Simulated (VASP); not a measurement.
# CdTe (P6_3mc) in VASP: further runs, part 2 of 2

VASP 6.6.1. Earlier steps stand in the parts before.

## Step 3: Single point, r2SCAN

INCAR

```
PREC = Low
ENCUT = 400
EDIFF = 1E-6
ISMEAR = 0
SIGMA = 0.05
LREAL = F
LASPH = T
NELM = 100
ALGO = Normal
ISIF = 2
LWAVE = F
LCHARG = F
METAGGA = R2SCAN
LMIXTAU = T
NBANDS = 26
ADDGRID = F
```

KPOINTS

```
regular mesh
0
Gamma
  6 6 3
```

POSCAR

```
CdTe
1.0
    4.6332671542      0.0000000000      0.0000000000
   -2.3166335771      4.0125270580      0.0000000000
    0.0000000000      0.0000000000      7.6024321800
Te Cd
2 2
Direct
    0.6312480000      0.3140710000      0.8723160000
    0.3231920000      0.6621250000      0.3836760000
    0.6530250000      0.3292040000      0.5078560000
    0.3374040000      0.6721380000      0.0060030000
```

Potentials or basis: VASP PAW PBE potentials, release 64 (Te, Cd).

Run with:

```console
$ cat potpaw_PBE.64/Te/POTCAR potpaw_PBE.64/Cd/POTCAR > POTCAR
$ mpirun -np 1 vasp_std > vasp.out
```

OUTCAR:

```text
PREC = Low
   ENCUT = 400
   EDIFF = 1E-6
   ISMEAR = 0
   LREAL = F
   LASPH = T
   NELM = 100
   ISIF = 2
   METAGGA = R2SCAN

 Found     56 irreducible k-points:

 Following reciprocal coordinates:
            Coordinates               Weight
  0.000000  0.000000  0.000000      1.000000
  0.166667  0.000000  0.000000      2.000000
  0.000000  0.166667  0.000000      2.000000
 -0.166667  0.166667  0.000000      2.000000
  0.333333  0.000000  0.000000      2.000000
  0.000000  0.333333  0.000000      2.000000
   k-points           NKPTS =     56   k-points in BZ     NKDIM =     56   number of bands    NBANDS=     26
   number of dos      NEDOS =    301   number of ions     NIONS =      4
   total plane-waves  NPLWV =  23040
   dimension x,y,z NGX =    24 NGY =   24 NGZ =   40
   dimension x,y,z NGXF=    24 NGYF=   24 NGZF=   40
   ions per type =               2   2
   NGX,Y,Z   is equivalent  to a cutoff of   8.61,  8.61,  8.75 a.u.
   NGXF,Y,Z  is equivalent  to a cutoff of   8.61,  8.61,  8.75 a.u.
 SYSTEM =  unknown system
   PREC   = low       normal or accurate (medium, high low for compatibility)
   ISTART =      0    job   : 0-new  1-cont  2-samecut
   ICHARG =      2    charge: 1-file 2-atom 10-const
   ISPIN  =      1    spin polarized calculation?
   LNONCOLLINEAR =      F non collinear calculations
   LSORBIT =      F    spin-orbit coupling
   LASPH  =      T    aspherical Exc in radial PAW
   ENCUT  =  400.0 eV  29.40 Ry    5.42 a.u.   7.56  7.56 12.40*2*pi/ulx,y,z
   NELM   =    100;   NELMIN=  2; NELMDL= -5     # of ELM steps
   EDIFF  = 0.1E-05   stopping-criterion for ELM
   LREAL  =      F    real-space projection
   EDIFFG = 0.1E-04   stopping-criterion for IOM
   NSW    =      0    number of steps for IOM
   IBRION =     -1    ionic relax: 0-MD 1-quasi-New 2-CG
   NFREE  =      0    steps in history (QN), initial steepest desc. (CG)
   ISIF   =      2    stress and relaxation
   ISYM   =      2    0-nonsym 1-usesym 2-fastsym
   POTIM  = 0.5000    time-step for ionic-motion
   TEBEG  =    0.0;   TEEND  =   0.0 temperature during run
   PSTRESS=    0.0 pullay stress
   NELECT =      36.0000    total number of electrons
   NUPDOWN=      -1.0000    fix difference up-down
   EMIN   =  10.00;   EMAX   =-10.00  energy-range for DOS
   EFERMI =   0.00;   METHOD = LEGACY
   ISMEAR =     0;   SIGMA  =   0.05  broadening in eV -4-tet -1-fermi 0-gaus
   EFERMI_NEDOS =   21; number of points for ismear=-14 and -15
   IALGO  =     38    algorithm
   IMIX   =      4    mixing-type and parameters
     AMIX     =   0.40;   BMIX     =  1.00
     AMIX_MAG =   1.60;   BMIX_MAG =  1.00
  volume/ion in A,a.u.               =      35.33       238.45
  Fermi-wavevector in a.u.,A,eV,Ry     =   1.037743  1.961049 14.652250  1.076910
  Thomas-Fermi vector in A             =   2.172195
   LORBIT       =      0    0 simple, 1 ext, 2 COOP (PROOUT), +10 PAW based schemes
   METAGGA = R2SCAN    functional components
   LHFCALC =     F    Hartree Fock is set to
   AEXX    =    0.0000 exact exchange contribution
   IVDW    =     0    specifies the selected vdW correction
   LEPSILON=     F    determine dielectric tensor
   LRPA    =     F    only Hartree local field effects (RPA)
 non-spin polarized calculation
 Gauss-broadening in eV      SIGMA  =   0.05
  energy-cutoff  :      400.00
  volume of cell :      141.34
 maximum number of plane-waves:      2583
   NGX = 15   NGY = 15   NGZ = 25

 number of electron      36.0000937 magnetization

 Free energy of the ion-electron system (eV)
  ---------------------------------------------------
  ext. energy  EPLUGINS =         0.00000000
  ---------------------------------------------------
  free energy    TOTEN  =       -93.21431727 eV

  energy without entropy =      -93.21431727  energy(sigma->0) =      -93.21431727

 E-fermi :   2.0454     XC(G=0):  -8.9220

 val. band max:        1.8348359592   @ k =   0.0000   0.0000   0.0000
 cond. band min:       2.9792183939   @ k =   0.0000   0.0000   0.0000
 fundamental gap:      1.1443824347
 Fermi energy:         2.0453852777

 k-point     1 :       0.0000    0.0000    0.0000
  band No.  band energies     occupation
      1      -9.5649      2.00000
      2      -9.1807      2.00000
      3      -6.7110      2.00000
      4      -6.6978      2.00000
      5      -6.6601      2.00000
      6      -6.6400      2.00000
[... 18 lines left out ...]
     25       8.1750      0.00000
     26       9.4453      0.00000
[... 122 lines left out ...]
      4      -6.6212      2.00000
      5      -6.5723      2.00000
      6      -6.5422      2.00000
[... 18 lines left out ...]
     25       8.9664      0.00000
     26       9.6372      0.00000

 [... further k-points ...]

------------------------ aborting loop because EDIFF is reached ----------------------------------------

  FORCE on cell =-STRESS in cart. coord.  units (eV):
  Direction    XX          YY          ZZ          XY          YZ          ZX
  --------------------------------------------------------------------------------------
  -------------------------------------------------------------------------------------
  Total       -0.5055707      0.3632341      0.2668019     -0.6042116     -0.3121241     -0.2194569
  in kB       -5.7310551      4.1175540      3.0244162     -6.8492305     -3.5381803     -2.4877231
  external PRESSURE =       0.4703050 kB  Pullay stress =       0.0000000 kB

 VOLUME and BASIS-vectors are now :
 -----------------------------------------------------------------------------
  energy-cutoff  :      400.00
  volume of cell :      141.34
      direct lattice vectors                 reciprocal lattice vectors
     4.633267154  0.000000000  0.000000000     0.215830421  0.124609752  0.000000000
    -2.316633577  4.012527058  0.000000000     0.000000000  0.249219503  0.000000000
     0.000000000  0.000000000  7.602432180     0.000000000  0.000000000  0.131536852

 POSITION                                       TOTAL-FORCE (eV/Angst)
 -----------------------------------------------------------------------------------
      2.19715      1.26022      6.63172         0.363876      0.366614      0.414667
     -0.03647      2.65679      2.91687        -0.097823      0.000538     -0.265089
      2.26299      1.32094      3.86094         0.087338     -0.004310     -0.233100
      0.00619      2.69697      0.04564        -0.353391     -0.362841      0.083522
 -----------------------------------------------------------------------------------
    total drift:                                0.024478     -0.018972      0.002371

  FREE ENERGIE OF THE ION-ELECTRON SYSTEM (eV)
  ---------------------------------------------------
  free  energy   TOTEN  =       -93.2143172688 eV

  energy  without entropy=      -93.2143172688  energy(sigma->0) =      -93.21431727
```

OSZICAR:

```text
N       E                     dE             d eps       ncg     rms          rms(c)
DAV:   1     0.103752913443E+03    0.10375E+03   -0.14344E+04  2912   0.100E+03
DAV:   2    -0.933458457437E+02   -0.19710E+03   -0.19176E+03  3266   0.268E+02
DAV:   3    -0.102276454227E+03   -0.89306E+01   -0.88943E+01  3480   0.593E+01
[... 17 lines left out ...]
DAV:  21    -0.932140891877E+02   -0.16430E-03   -0.12442E-04  3178   0.771E-02    0.637E-02
DAV:  22    -0.932141164608E+02   -0.27273E-04   -0.20566E-05  3110   0.244E-02    0.412E-02
DAV:  23    -0.932142629613E+02   -0.14650E-03   -0.68389E-05  2914   0.534E-02    0.204E-02
DAV:  24    -0.932143170703E+02   -0.54109E-04   -0.47239E-05  3030   0.454E-02    0.919E-03
DAV:  25    -0.932143172688E+02   -0.19851E-06   -0.27114E-06  3170   0.139E-02
   1 F= -.93214317E+02 E0= -.93214317E+02  d E =-.519859E-11
```

stdout:

```text
POSCAR found type information on POSCAR TeCd
 POSCAR found :  2 types and       4 ions
 scaLAPACK will be used
 -----------------------------------------------------------------------------
|                                                                             |
|                                                                             |
|     You enforced a specific xc type in the INCAR file but a different       |
|     I HOPE YOU KNOW WHAT YOU ARE DOING!                                     |
|                                                                             |
 -----------------------------------------------------------------------------

 LDA part: xc-table for (None), standard interpolation
 POSCAR, INCAR and KPOINTS ok, starting setup
 FFT: planning ... GRIDC
 FFT: planning ... GRID_SOFT
 FFT: planning ... GRID
 WAVECAR not read
 entering main loop
```

Wall time 2.7 min (1 thread of Intel Xeon 6975P-C (Granite Rapids), shared host); peak memory 0.2 GiB.

The run converged, but some of its settings lie outside the range that counts as converged, so its numbers aren't taken as properties of the crystal.

Results:

```yaml
Free_energy: -93.2143 eV
Pressure: 0.0 GPa
Largest_force: 0.662 eV/Å
Band_gap_on_the_k_mesh: 1.14 eV, direct
```

Caveat: the PAW data sets were made with another functional, which shifts forces and pressure a little; spin-orbit coupling is left out, which moves the levels of the heavy elements.

## Step 4: Single point, r2SCAN

INCAR: that of step 3 with these lines changed.

```diff
@@ -1,2 +1,2 @@
-PREC = Low
+PREC = Normal
 ENCUT = 400
```

KPOINTS is that of step 3.

POSCAR

```
CdTe
1.0
    4.6332671542      0.0000000000      0.0000000000
   -2.3166335771      4.0125270580      0.0000000000
    0.0000000000      0.0000000000      7.6024321800
Te Cd
2 2
Direct
    0.6666666667      0.3333333333      0.8746354400
    0.3333333333      0.6666666667      0.3746354400
    0.6666666667      0.3333333333      0.5003645600
    0.3333333333      0.6666666667      0.0003645600
```

Run with:

```console
$ cat potpaw_PBE.64/Te/POTCAR potpaw_PBE.64/Cd/POTCAR > POTCAR
$ mpirun -np 1 vasp_std > vasp.out
```

It took 66 s on 1 thread of Intel Xeon 6975P-C (Granite Rapids), shared host; peak memory 0.17 GiB.

The run converged, but some of its settings lie outside the range that counts as converged, so its numbers aren't taken as properties of the crystal.

What came out:

```yaml
Free_energy: -93.2688 eV
Pressure: -0.3 GPa
Band_gap_on_the_k_mesh: 1.19 eV, direct
```

Caveat: the PAW data sets were made with another functional, which shifts forces and pressure a little; spin-orbit coupling is left out, which moves the levels of the heavy elements.

## Step 5: Single point, r2SCAN

INCAR is that of step 4.

KPOINTS is that of step 4.

POSCAR

```
CdTe
1.0
    4.6332671542      0.0000000000      0.0000000000
   -2.3166335771      4.0125270580      0.0000000000
    0.0000000000      0.0000000000      7.6024321800
Te Cd
2 2
Direct
    0.6312480000      0.3140710000      0.8723160000
    0.3231920000      0.6621250000      0.3836760000
    0.6530250000      0.3292040000      0.5078560000
    0.3374040000      0.6721380000      0.0060030000
```

Potentials or basis: VASP PAW PBE potentials, release 64 (Te, Cd).

Run with:

```console
$ cat potpaw_PBE.64/Te/POTCAR potpaw_PBE.64/Cd/POTCAR > POTCAR
$ mpirun -np 1 vasp_std > vasp.out
```

OUTCAR:

```text
PREC = Normal
   ENCUT = 400
   EDIFF = 1E-6
   ISMEAR = 0
   LREAL = F
   LASPH = T
   NELM = 100
   ISIF = 2
   METAGGA = R2SCAN

 Found     56 irreducible k-points:

 Following reciprocal coordinates:
            Coordinates               Weight
  0.000000  0.000000  0.000000      1.000000
  0.166667  0.000000  0.000000      2.000000
  0.000000  0.166667  0.000000      2.000000
 -0.166667  0.166667  0.000000      2.000000
  0.333333  0.000000  0.000000      2.000000
[... 254 lines left out ...]
  Direction    XX          YY          ZZ          XY          YZ          ZX
  --------------------------------------------------------------------------------------
  -------------------------------------------------------------------------------------
  Total       -0.6064331      0.2469766      0.2152067     -0.5739661     -0.3045636     -0.2273275
  in kB       -6.8744130      2.7996812      2.4395434     -6.5063733     -3.4524767     -2.5769424
  external PRESSURE =      -0.5450628 kB  Pullay stress =       0.0000000 kB

 VOLUME and BASIS-vectors are now :
 -----------------------------------------------------------------------------
  energy-cutoff  :      400.00
  volume of cell :      141.34
      direct lattice vectors                 reciprocal lattice vectors
     4.633267154  0.000000000  0.000000000     0.215830421  0.124609752  0.000000000
    -2.316633577  4.012527058  0.000000000     0.000000000  0.249219503  0.000000000
     0.000000000  0.000000000  7.602432180     0.000000000  0.000000000  0.131536852

 POSITION                                       TOTAL-FORCE (eV/Angst)
 -----------------------------------------------------------------------------------
      2.19715      1.26022      6.63172         0.367550      0.361505      0.420520
     -0.03647      2.65679      2.91687        -0.089745     -0.004494     -0.261310
      2.26299      1.32094      3.86094         0.061361     -0.017599     -0.255944
      0.00619      2.69697      0.04564        -0.339166     -0.339412      0.096734
 -----------------------------------------------------------------------------------
    total drift:                                0.001702      0.000837      0.012948

  FREE ENERGIE OF THE ION-ELECTRON SYSTEM (eV)
  ---------------------------------------------------
  free  energy   TOTEN  =       -93.2056672648 eV

  energy  without entropy=      -93.2056672648  energy(sigma->0) =      -93.20566726
```

stdout:

```text
POSCAR found type information on POSCAR TeCd
 POSCAR found :  2 types and       4 ions
 scaLAPACK will be used
 -----------------------------------------------------------------------------
|                                                                             |
|                                                                             |
|     You enforced a specific xc type in the INCAR file but a different       |
|     I HOPE YOU KNOW WHAT YOU ARE DOING!                                     |
|                                                                             |
 -----------------------------------------------------------------------------

 LDA part: xc-table for (None), standard interpolation
 POSCAR, INCAR and KPOINTS ok, starting setup
 FFT: planning ... GRIDC
 FFT: planning ... GRID_SOFT
 FFT: planning ... GRID
 WAVECAR not read
 entering main loop
```

Run time: 3.3 min. Hardware: 1 thread of Intel Xeon 6975P-C (Granite Rapids), shared host; peak memory 0.24 GiB.

These settings aren't checked as converged: the numbers below hold their error.

What came out:

| Property | Result |
| --- | --- |
| Free energy | -93.2057 eV |
| Pressure | -0.1 GPa |
| Largest force | 0.665 eV/Å |
| Band gap on the k mesh | 1.14 eV, direct |

Caveat: the PAW data sets were made with another functional, which shifts forces and pressure a little; spin-orbit coupling is left out, which moves the levels of the heavy elements.

## Step 6: Single point, r2SCAN

INCAR: that of step 5 with these lines changed.

```diff
@@ -1,2 +1,2 @@
-PREC = Normal
+PREC = Accurate
 ENCUT = 400
@@ -5,3 +5,3 @@
 SIGMA = 0.05
-LREAL = F
+LREAL = Auto
 LASPH = T
```

KPOINTS is that of step 5.

POSCAR

```
CdTe
1.0
    4.6332671542      0.0000000000      0.0000000000
   -2.3166335771      4.0125270580      0.0000000000
    0.0000000000      0.0000000000      7.6024321800
Te Cd
2 2
Direct
    0.6666666667      0.3333333333      0.8746354400
    0.3333333333      0.6666666667      0.3746354400
    0.6666666667      0.3333333333      0.5003645600
    0.3333333333      0.6666666667      0.0003645600
```

Potentials or basis: VASP PAW PBE potentials, release 64 (Te, Cd).

Run with:

```console
$ cat potpaw_PBE.64/Te/POTCAR potpaw_PBE.64/Cd/POTCAR > POTCAR
$ mpirun -np 1 vasp_std > vasp.out
```

Wall time 3.5 min (1 thread of Intel Xeon 6975P-C (Granite Rapids), shared host); peak memory 0.2 GiB.

These settings aren't checked as converged: the numbers below hold their error.

What came out:

* Free energy: -93.2709 eV
* Pressure: -0.3 GPa
* Largest force: 0.009 eV/Å
* Band gap on the k mesh: 1.19 eV, direct

Caveat: the PAW data sets were made with another functional, which shifts forces and pressure a little; spin-orbit coupling is left out, which moves the levels of the heavy elements.

## Step 7: The reference run

An earlier run on the cell as given: functional PBE; potentials or basis VASP PAW PBE potentials, release 64 (Te, Cd); cutoff 520 eV; k mesh 7 × 7 × 4; occupations fermi-dirac, width 0.05 eV; no spin polarisation.

* Pressure: 1.1 GPa
* Band gap on the k mesh: 0.69 eV, direct
